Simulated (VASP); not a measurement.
# EuO: exchange constants from collinear orders, by Hubbard U

EuO, Fm-3m (no. 225), 16 atoms in the cell. PBE, DFT+U, collinear orders mapped on a Heisenberg model; PAW potentials Eu, O (PBE set).

| Hubbard U (eV) | Mean-field ordering temperature (K) |
|---|---|
| Eu shell f, U 4 | 247 |
| Eu shell f, U 8 | 99 |

Limits: row 1: all orders end metallic under U; if the crystal is an insulator, other states lie lower or this U falls short, and the constants would differ; mean-field theory gives too high a temperature for these constants.

## Input of the first row

INCAR.step1:
```
SYSTEM = EuO
PREC = Accurate ; ENCUT = 450
EDIFF = 1E-6 ; NELM = 200
ALGO = Normal ; ISMEAR = 0
SIGMA = 0.05 ; LREAL = .FALSE.
LASPH = .TRUE. ; LMAXMIX = 6
LORBIT = 11 ; LWAVE = .FALSE.
LCHARG = .FALSE. ; GGA = PE
ISPIN = 2 ; AMIX = 0.2
BMIX = 1E-4 ; AMIX_MAG = 0.8
BMIX_MAG = 1E-4 ; LDAU = .TRUE.
LDAUTYPE = 2 ; LDAUL = 3 -1
LDAUU = 4 0 ; LDAUJ = 0 0
LDAUPRINT = 1 ; MAGMOM = 8 8 8 8 8 8 8 8 0 0 0 0 0 0 0 0
```

INCAR.step2, as INCAR.step1 but for:
```
- MAGMOM = 8 8 8 8 8 8 8 8 0 0 0 0 0 0 0 0
+ MAGMOM = 8 8 8 8 -8 -8 -8 -8 0 0 0 0 0 0 0 0
```

INCAR.step3 to INCAR.step5 change the same tag again: MAGMOM = 8 8 -8 -8 -8 -8 8 8 0 0 0 0 0 0 0 0, 8 8 8 -8 -8 8 -8 -8 0 0 0 0 0 0 0 0, 8 8 8 8 8 -8 -8 -8 0 0 0 0 0 0 0 0.

KPOINTS:
```
k-points
0
Gamma
  4 4 4
```

POSCAR:
```
EuO
1.0
    0.0000000000      5.1439000000      5.1439000000
    5.1439000000      0.0000000000      5.1439000000
    5.1439000000      5.1439000000      0.0000000000
Eu O
8 8
Direct
    0.0000000000      0.0000000000      0.0000000000
    0.0000000000      0.0000000000      0.5000000000
    0.0000000000      0.5000000000      0.0000000000
    0.0000000000      0.5000000000      0.5000000000
    0.5000000000      0.0000000000      0.0000000000
    0.5000000000      0.0000000000      0.5000000000
    0.5000000000      0.5000000000      0.0000000000
    0.5000000000      0.5000000000      0.5000000000
    0.2500000000      0.2500000000      0.2500000000
    0.2500000000      0.2500000000      0.7500000000
    0.2500000000      0.7500000000      0.2500000000
    0.2500000000      0.7500000000      0.7500000000
    0.7500000000      0.2500000000      0.2500000000
    0.7500000000      0.2500000000      0.7500000000
    0.7500000000      0.7500000000      0.2500000000
    0.7500000000      0.7500000000      0.7500000000
```

Commands (each step's output is kept before the next begins):
```
cat potpaw_PBE.64/Eu/POTCAR potpaw_PBE.64/O/POTCAR > POTCAR
cp INCAR.step1 INCAR
mpirun -np 8 vasp_std > vasp.out
rm WAVECAR CHG
cp INCAR.step2 INCAR
mpirun -np 8 vasp_std > vasp.out
rm WAVECAR CHG
cp INCAR.step3 INCAR
mpirun -np 8 vasp_std > vasp.out
rm WAVECAR CHG
cp INCAR.step4 INCAR
mpirun -np 8 vasp_std > vasp.out
rm WAVECAR CHG
cp INCAR.step5 INCAR
mpirun -np 8 vasp_std > vasp.out
```

Changes of the last row against the first:
```
(all steps)
- LDAUU = 4 0
+ LDAUU = 8 0
```

VASP 6.6.1 took 3405 s on 8 cores (Intel Xeon Platinum 8375C @ 2.90GHz (Ice Lake)), a shared host.
